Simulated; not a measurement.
**InAg: what symmetry allows forces and stress to be**

```
In Ag
1.0
     3.46479    0.00000    0.00000
     0.00000    3.46479    0.00000
     0.00000    0.00000    3.46479
In Ag
1 1
Direct
  0.50000 0.50000 0.52598
  0.00000 0.00000 0.00000
```

Method: DFT PBE, scalar-relativistic, plane waves, PAW.

Settings: cutoff 420 eV, Γ-centred mesh 10×10×10 on the computed 2-atom cell, Gaussian smearing of 0.10 eV; no spin polarisation.

This distorted cell has space group P4mm, with 8 operations.

Task: Without a calculation: in which directions can each atom feel a force?

Result: A force must be left unchanged by every operation that keeps its atom in place, so it lies in the space that those operations leave fixed. Atoms that the group maps onto each other feel forces of one size.
```
atom site symmetry operations at the site equivalent to atom allowed force (Cartesian)
 In1            4mm                       8                   1   along (0.00, 0.00, 1.00)
 Ag2            4mm                       8                   2   along (0.00, 0.00, 1.00)
```

That leaves 2 independent force components of 6, tied by 1 condition that the forces sum to zero, so 1 remains. A relaxation in this cell that keeps the symmetry moves the atoms in these directions alone.

Task: And the stress tensor?

Result: It must be invariant under the point group, which leaves 2 independent components: yz, xz, xy vanish; xx = yy.

Task: Do the computed values obey this?

Result: Yes. Forces (eV/Å):
```
In1  0.000  0.000 -0.190
Ag2  0.000  0.000  0.190
```

Stress (GPa, compression positive, xx yy zz yz xz xy): 2.89 2.89 2.72 0.00 0.00 0.00. The program imposes the same operations on density, forces and stress, so this confirms the analysis and is no independent test of the calculation.

Timing: the PBE single point behind this (2 atoms in its input) needed 8.5 s of wall time on one thread (processor not recorded). The program was a development build.
